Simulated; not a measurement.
# ScAl$_{3}$: opening a crack plane

ScAl$_{3}$, Pm-3m, a = 4.105 Å. The structure is a Materials Project entry; whether it is the stable form wasn't checked. The program: PBE, PAW, 420 eV, Γ-centred 11×11×4 mesh on 12 atoms, Gaussian smearing 0.15 eV; no spin polarisation. One cut on (100) per cell of 12 atoms is opened rigidly by x, between planes of Al+Sc and Al that stand 2.05 Å apart; y is the energy per area (16.854 Å², 1 eV/Å² = 16.02 J/m²).

| x (Å) | y (J/m²) |
| --- | --- |
| 0.00 | 0.000 |
| 0.25 | 0.179 |
| 0.50 | 0.583 |
| 0.75 | 1.056 |
| 1.00 | 1.502 |
| 1.50 | ? |
| 2.00 | 2.451 |
| 3.00 | 2.651 |
| 4.50 | 2.700 |
| 6.00 | 2.707 |

Q: Fit the universal binding curve y = W[1 − (1 + x/l) e^(−x/l)] to the other rows, give the peak stress, and predict the missing value.

A: Least squares gives W = 2.73 J/m² and l = 0.550 Å. The stress dy/dx peaks at x = l with W/(e l) = 18.3 GPa, for rigid faces. At x = 1.50: x/l = 2.727, y = 2.065 J/m². The run gave 2.139 J/m², so the fit is 0.074 J/m² too low, 2.7 % of the span of the series, against an rms of 0.032 J/m² on the fitted rows. One length l has to serve both the bottom of the well and the tail, and here they ask for different ones.

Cost: 12 runs of about 11 core-minutes in all, on Arm Neoverse V1 (shared hosts).

The energy climbs steeply over the first 2 Å and is nearly flat beyond 3.00 Å, so cohesion across this plane is short-ranged. The cut severs Al–Al and Sc–Al contacts, the latter strengthened by mixing of Sc 3d with Al 3p states. As the faces part, the overlap of their electron density tails dies off roughly exponentially, and metallic screening leaves little electrostatic attraction between them.

The computed curve starts softer than the fit and then rises faster. Between 0.50 and 0.75 Å its average slope already exceeds the fitted maximum, so 18.3 GPa probably slightly underestimates the peak stress for this rigid opening. The plateau is better founded than the peak, since the last two rows almost coincide without help from the fitted form. It is the combined cost of two chemically different faces, not twice the energy of either. Whether a real crack would cleave or blunt also depends on the resistance to dislocation emission, which an opening curve doesn't probe.
